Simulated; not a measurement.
# SnS: zone-centre modes at 18 GPa

Level of theory: DFT PBE+D3(BJ), scalar-relativistic, plane waves, PAW. Cutoff 420 eV, 12×12×12 k-points (Γ-centred), fixed occupations. No spin polarisation. Phonons by linear response, acoustic sum rule imposed.

The cell, relaxed at 18 GPa:
```xyz
2
Lattice="0.0000 2.6944 2.6944 2.6944 0.0000 2.6944 2.6944 2.6944 0.0000" Properties=species:S:1:pos:R:3 pbc="T T T"
Sn    2.6944    2.6944    2.6944
S     0.0000    0.0000    0.0000
```

Spin–orbit coupling is left out, which matters for heavy elements. Other phases may be more stable at this pressure. The bands were filled as in an insulator; under compression the gap may have closed between mesh points.

Optical modes at Γ; i marks an imaginary frequency:
```csv
frequency (cm⁻¹),degeneracy
176,3
```

All 3 optical modes at Γ are real: no displacement of atoms at fixed cell lowers the energy to second order. Strains and modes at other wave vectors aren't tested by this run.

This rock-salt form isn't the usual stable structure of the compound at low pressure.

Cost: 1 run of about 0.16 core-minutes, on AMD EPYC 9R45 (Zen 5) (shared hosts).